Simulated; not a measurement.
The system is BaFeO3.

```
Ba Fe O
1.0
     4.02000    0.00000    0.00000
     0.00000    4.02000    0.00000
     0.00000    0.00000    4.02000
Ba Fe O
1 1 3
Direct
  0.00000 0.00000 0.00000
  0.50000 0.50000 0.50000
  0.50000 0.00000 0.50000
  0.00000 0.50000 0.50000
  0.50000 0.50000 0.00000
```

Base run:

| Quantity | Value |
| --- | --- |
| Program | unnamed code |
| Functional | PBEsol |
| Potentials or basis | built-in PAW |
| Cutoff | 420 eV (not typed: the program's choice for these potentials) |
| k mesh | 6 × 6 × 6 |
| Occupations | fermi-dirac, width 0.05 eV |
| Spin | collinear spin, ferromagnetic start |
| Starting moments | [0.0, 6.0, 0.0, 0.0, 0.0] μB |
| Fixed moment | 6 μB |

Its results: pressure 2.0 GPa; site moments Ba +0.01; Fe +3.79; O +0.57 μB.

Q: After a change of settings the same cell gave: pressure -12.5 GPa; site moments Ba +0.01; Fe +2.95; O +0.18 μB. Which change was it?
A. fixed moment from 6 μB to 4.5 μB; moments at the start from [0.0, 6.0, 0.0, 0.0, 0.0] to [0.0, 4.5, 0.0, 0.0, 0.0]
B. fixed moment from 6 μB to 2.2 μB; moments at the start from [0.0, 6.0, 0.0, 0.0, 0.0] to [0.0, 2.2, 0.0, 0.0, 0.0]
C. fixed moment from 6 μB to 3 μB; moments at the start from [0.0, 6.0, 0.0, 0.0, 0.0] to [0.0, 3.0, 0.0, 0.0, 0.0]
D. fixed moment from 6 μB to 3.8 μB; moments at the start from [0.0, 6.0, 0.0, 0.0, 0.0] to [0.0, 3.8, 0.0, 0.0, 0.0]

A: D.

Caveats: the total moment is fixed, so each spin has its own Fermi level; a cell with one magnetic atom can't hold antiferromagnetic order, which such compounds often take; the PAW data sets come from PBE, with cores solved anew for the run's functional, which leaves a small shift of forces and pressure; the thresholds are loose for stress.

Run times: 7 timed runs behind this (PBEsol single point; inputs of 5 atoms) took 1.1 to 1.7 s of wall time each (median 1.4 s), on 2 threads of AMD EPYC 9R45 (Zen 5). Launch command: `dft run input.yaml --threads 2 --pin off --max-ram 5632MiB --backend cpu --events-out ev --progress --plain --runs-dir out`. The hosts were shared with other jobs. The program was a development build.
